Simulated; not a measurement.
The system is RbCl.

```
Rb Cl
1.0
     3.93597    0.00000    0.00000
     0.00000    3.93597    0.00000
     0.00000    0.00000    3.93597
Rb Cl
1 1
Direct
  0.00000 0.00000 0.00000
  0.50000 0.50000 0.50000
```

Measurements of this composition are mostly on another form, of space group No. 225.

A run of the program on this cell left the log below. Logs are shortened: lines on timing, memory, paths and dates and some standing lists are left out, and cuts for length are marked.

```text
Warning: RAYON_NUM_THREADS=1 ignored (pool sized by the plan → 1); use --threads N
scf.n_extra_bands = 6 over 8 filled bands (N_el = 16.0): the run solves 14 bands
Engine: dft, aarch64-unknown-linux-gnu
Pseudopotentials: kind: paw
Pseudopotential: Rb, paw, valence charge 9, recommended cutoff 420 eV (normal), Rb.paw
Pseudopotential: Cl, paw, valence charge 7, recommended cutoff 420 eV (normal), Cl.paw
Functional definition: revPBE
  parameter kappa = 1.245
  parameter beta = 0.06672455060314922
  exchange = pbe_x(kappa = kappa, mu = beta*pi^2/3)
  correlation = pbe_c(beta = beta)
Crystal: 2 atoms, lattice volume = 60.976 Å³
Basis set: ecut = 800 eV, 3119 PW (Γ), exchange–correlation on 80×80×80 points (8 copies of the dense FFT grid, shifted against one another)
Bands: 14, of which v1, the nominal top of the filled ones, is band 8 counted from 1 (7 counted from 0)
Symmetry: 48 space group operations
Space group: Pm-3m (ITA 221), of the structure as read, at distance tolerance 3.9e-5 Å
k-points: 10 of 64
Non-local potential: Rb, projectors of the file, l = 0: 3, l = 1: 2, l = 2: 2
Non-local potential: Cl, projectors of the file, l = 0: 2, l = 1: 2, l = 2: 2
PAW form: soft (Blöchl's): semilocal exchange-correlation on the pseudo side does not see the compensation charge
PAW frozen core: Rb, regenerated for the run's functional, and the local potential with it (the file was generated under x = pbe(κ = 0.804, μ = 0.2195149727645171), c = pbe(β = 0.06672455060314922))
PAW frozen core: Cl, regenerated for the run's functional, and the local potential with it (the file was generated under x = pbe(κ = 0.804, μ = 0.2195149727645171), c = pbe(β = 0.06672455060314922))
PAW one-centre angular grid: Rb, 110 points (default); XC on 64 Gauss nodes
PAW one-centre angular grid: Cl, 110 points (default); XC on 64 Gauss nodes
Initial density: superposition of atomic densities (neutral atoms: chi_scale 0, normalization atom), corrected by the library's trained network
Initial wavefunctions: pseudopotential atomic-orbital guess
Functional: x = revpbe(κ = 1.245, μ = 0.2195149727645171), c = pbe(β = 0.06672455060314922)
SCF iter   1: F=—  HF=-4358.088089 eV  |F-HF|=—  |Δ(HF+E_count)|=         —  Δρ=1.97e-3  dr2=2.92e-3  ethr=1.77e-3  ⟨swp⟩=8.9  Hψ=1002  notcnv=0
preconditioner: auto → none  [insulator: Δε(μ)=5.259 eV  Ē_g=14.852 eV  σ=0.020 eV  W_gap=1.00  n_scr=6 (ndim 8)  ℏωp=17.8 eV  f_vac=0.000  D(μ)=0.00/eV (n_scr^D=0)  ε∞_Penn≈2.4]
SCF iter   2: F=—  HF=-4358.088328 eV  |F-HF|=—  |Δ(HF+E_count)|=   2.39e-4  Δρ=9.94e-4  dr2=3.46e-4  ethr=1.82e-5  ⟨swp⟩=2.8  Hψ=339  notcnv=0  defer=14
SCF iter   3: F=—  HF=-4358.088431 eV  |F-HF|=—  |Δ(HF+E_count)|=   1.03e-4  Δρ=3.48e-4  dr2=5.97e-5  ethr=2.16e-6  ⟨swp⟩=2.2  Hψ=188  notcnv=0  defer=14
SCF iter   4: F=—  HF=-4358.088446 eV  |F-HF|=—  |Δ(HF+E_count)|=   1.55e-5  Δρ=2.68e-5  dr2=1.97e-7  ethr=3.73e-7  ⟨swp⟩=2.3  Hψ=168  notcnv=0  defer=14
iter 5 did not close the SCF: its close was put off for the readings that it lacked (scf_convergence_deferred on its scf_iter line)
SCF iter   5: F=-4358.088447 eV  HF=-4358.088447 eV  |F-HF|=4.55e-8  |Δ(HF+E_count)|=   4.43e-7  Δρ=9.07e-6  dr2=1.55e-8  ethr=1.23e-9  ⟨swp⟩=2.0  Hψ=206  notcnv=0  defer=14
SCF iter   6: F=-4358.088447 eV  HF=-4358.088447 eV  |F-HF|=4.73e-10  |Δ(HF+E_count)|=   5.38e-8  Δρ=5.63e-7  dr2=1.09e-10  ethr=9.68e-11  ⟨swp⟩=6.3  Hψ=636  notcnv=0
SCF 1 converged in 6 iterations: F = -4358.088447 eV  dr2 = 1.09e-10
  greatest PAW one-centre occupation: 0.973 electrons in one spin orbital (limit 2), on the Rb atom at site 0 (counted from 0), in its partial waves of l = 0
SCF converged after 6 iterations
Free energy (F): -4358.088447 eV
Harris-Foulkes:  -4358.088447 eV  (|F-HF|=4.73e-10)
Internal energy: -4358.088447 eV  (E = F + TS)
E sigma→0 (E₀):  -4358.088447 eV
Fermi energy:    5.349910 eV
--- Per-component energies (eV) ---
  E_band       = -85.637696
  E_kinetic    = 355.679937
  E_local      = -713.466332  (includes V_loc(G=0)·N_el)
  E_nonlocal   = 200.393716
  E_hartree    = 182.931994
  E_xc         = -240.012653
  E_vxc        = -261.142519  (∫ρ·V_xc dr)
  E_paw        = -3283.991724  (= ΣΔE_a)
  E_vpaw       = -32.966326  (= ΣTr[D̂ρ^β])
  E_aug_tail   = 0.000005  (compensation charges beyond the density's cutoff)
  E_ewald      = -859.544921
  E_core_change = -0.078470  (= ΣΔE_core)
  E_smearing   = -0.000000  (= −TS)
  E_closure    = 0.000000  (closes the sum)
  Σ components = -4358.088447   (vs F -4358.088447, Δ=0.00e0)
--- Forces (eV/Å), atoms counted from 1 ---
  atom   1  Rb    -0.00000000    -0.00000000     0.00000000
  atom   2  Cl     0.00000000     0.00000000     0.00000000
  max |Σ_I F_I| component: 1.63e-29 eV/Å
--- Stress (GPa, compression-positive) ---
        2.439060      -0.000000       0.000000
        0.000000       2.439060       0.000000
        0.000000       0.000000       2.439060
  P = ⅓ Tr σ = 2.4391 GPa (24.391 kbar)
--- Band table (eV; the first three rows and the last of 10) ---
  k-point 0: bands = ["-21.8672", "-9.6517", "-5.7890", "-5.7890", "-5.7890", "2.6417", "2.6417", "2.6417", "7.9682", "9.1593", "9.1593", "13.7335", "13.7335", "13.7335"]
  k-point 1: bands = ["-21.8499", "-9.6625", "-5.8975", "-5.7559", "-5.7559", "1.8736", "2.5907", "2.5907", "9.2531", "9.6439", "10.3501", "13.4939", "13.4939", "14.1065"]
  k-point 2: bands = ["-21.8324", "-9.6781", "-5.9880", "-5.7223", "-5.7223", "1.2673", "2.5369", "2.5369", "10.4972", "11.0761", "11.2988", "12.6544", "13.5006", "13.5006"]
  k-point 9: bands = ["-21.7710", "-9.3496", "-6.0982", "-6.0982", "-6.0982", "1.5495", "1.5495", "1.5495", "12.5900", "12.5900", "12.5900", "12.5961", "12.5961", "12.5961"]
```

Problem. Write the input and the command behind it.

Solution. Projected density of states with revPBE, no spin polarisation. The files as run (others can give the same):

input.yaml
```yaml
crystal:
  lattice:
    - [3.93597051, 0.0, 0.0]
    - [0.0, 3.93597051, 0.0]
    - [0.0, 0.0, 3.93597051]
  atoms:
    - { symbol: Rb, position: [0.0, 0.0, 0.0] }
    - { symbol: Cl, position: [0.5, 0.5, 0.5] }
hamiltonian:
  xc: revpbe
  pseudopotentials: { kind: paw }
kpoints:
  mp_grid: { grid: [4, 4, 4] }
scf:
  occupations: { method: gaussian, width: 0.02 }
  n_extra_bands: 6
output:
  forces: true
  stress: true
  eigenvalues: true
  dos: { projected: true, de: 0.05 }
basis:
  ecutwfc: "800 eV"
```

Potentials or basis: built-in PAW.
Run with:
```sh
$ dft run input.yaml --threads 1 --pin off --max-ram 2560MiB --backend cpu --events-out ev --progress --plain --runs-dir out
```

Caveat: the PAW data sets come from PBE, with cores solved anew for the run's functional, which leaves a small shift of forces and pressure.

Run time: the run behind this (2 atoms in its input) took 2 s on one thread of Arm Neoverse V1, with a peak memory of 0.32 GiB. The host was shared, so the time is rough. The program was a development build.
